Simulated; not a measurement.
A plane-wave DFT run (scalar-relativistic PAW potentials unless the input names others): input and command.

```yaml
crystal:
  lattice:
    - [2.4660217733, 0.0, 0.0]
    - [-1.2330108866, 2.1356375019, 0.0]
    - [0.0, 0.0, 26.2984352781]
  atoms:
    - { symbol: C, position: [0.0, 0.0, 0.5649094474] }
    - { symbol: C, position: [0.0, 0.0, 0.4350905526] }
    - { symbol: C, position: [0.3333333333, 0.6666666667, 0.4350727758] }
    - { symbol: C, position: [0.6666666667, 0.3333333333, 0.5649272242] }
basis:
  ecutwfc: 420
kpoints:
  mp_grid: { grid: [18, 18, 2] }
hamiltonian:
  xc: pbe
  dispersion: d3bj
scf:
  occupations: { method: fermi_dirac, width: 1.0 }
  max_iter: 75
output:
  forces: true
  eigenvalues: true
  stress: true
```

```bash
dft run input.yaml --threads 1 --pin off --max-ram 2560MiB --backend cpu --events-out ev --progress --plain --runs-dir out
```

Abridged log:
```
Basis set: ecut = 420 eV, 2613 PW (Γ), exchange–correlation on 36×36×360 points (8 copies of the dense FFT grid, shifted against one another)
Bands: 25, of which v1, the nominal top of the filled ones, is band 8 counted from 1 (7 counted from 0)
Symmetry: 12 space group operations
k-points: 74 of 648
SCF iter   1: F=—  HF=-1004.762685 eV  |F-HF|=—  |Δ(HF+E_count)|=         —  Δρ=1.30e-3  dr2=4.71e-3  ethr=1.77e-3  ⟨swp⟩=5.1  Hψ=8725  notcnv=0
SCF iter   2: F=—  HF=-1004.765861 eV  |F-HF|=—  |Δ(HF+E_count)|=   3.18e-3  Δρ=3.68e-4  dr2=1.19e-3  ethr=2.95e-5  ⟨swp⟩=2.6  Hψ=3798  notcnv=0
SCF iter   3: F=—  HF=-1004.765605 eV  |F-HF|=—  |Δ(HF+E_count)|=   2.56e-4  Δρ=2.63e-4  dr2=3.13e-4  ethr=7.44e-6  ⟨swp⟩=2.3  Hψ=2955  notcnv=0
SCF iter   4: F=—  HF=-1004.765718 eV  |F-HF|=—  |Δ(HF+E_count)|=   1.13e-4  Δρ=5.57e-5  dr2=1.08e-5  ethr=1.96e-6  ⟨swp⟩=2.2  Hψ=2745  notcnv=0
SCF iter   5: F=—  HF=-1004.765706 eV  |F-HF|=—  |Δ(HF+E_count)|=   1.18e-5  Δρ=6.81e-6  dr2=1.95e-7  ethr=6.75e-8  ⟨swp⟩=3.3  Hψ=3216  notcnv=0
SCF iter   6: F=-1004.765707 eV  HF=-1004.765707 eV  |F-HF|=3.16e-9  |Δ(HF+E_count)|=   5.67e-7  Δρ=9.18e-7  dr2=1.94e-9  ethr=6.25e-10  ⟨swp⟩=12.0  Hψ=11012  notcnv=0
SCF 1 converged in 6 iterations: F = -1004.765707 eV  dr2 = 1.94e-9
SCF converged after 6 iterations
Free energy (F): -1004.765707 eV
Harris-Foulkes:  -1004.765707 eV  (|F-HF|=3.16e-9)
Internal energy: -1003.167872 eV  (E = F + TS)
E sigma→0 (E₀):  -1003.966789 eV
Entropy (-TS):   -1.597835 eV (-399.459 meV/atom)
Fermi energy:    -2.006051 eV
  E_disp       = -0.473079  (pairwise vdW)
--- Forces (eV/Å), atoms counted from 1 ---
  atom   1  C      0.00000000     0.00000000     0.00290575
  atom   2  C      0.00000000     0.00000000    -0.00290575
  atom   3  C      0.00000000     0.00000000     0.01127693
  atom   4  C      0.00000000     0.00000000    -0.01127693
--- Stress (GPa, compression-positive) ---
        1.037687       0.000000       0.000000
        0.000000       1.037687       0.000000
        0.000000       0.000000      -0.025378
  P = ⅓ Tr σ = 0.6833 GPa (6.833 kbar)
```

Question: Find the fault.

Answer: The fault is a smearing of electronvolts (scf.occupations: {"method": "gaussian", "width": 0.1} → {"method": "fermi_dirac", "width": 1.0}, the first being the value of the sound run). Setting it back cures it. The run converged all the same, with an energy at zero smearing 63.52 meV/atom above the reference's, pressure 0.68 GPa, largest force 0.011 eV/Å, no gap on the mesh, so convergence alone doesn't show that an input is right. A reference run on usual settings, whose relaxation ended at this geometry, converged, and the end of its own relaxation has pressure -0.07 GPa, largest force 0.002 eV/Å, no gap on the mesh.

The run took 14 s on 1 thread of Arm Neoverse V1, on a shared host, peak memory 0.46 GiB.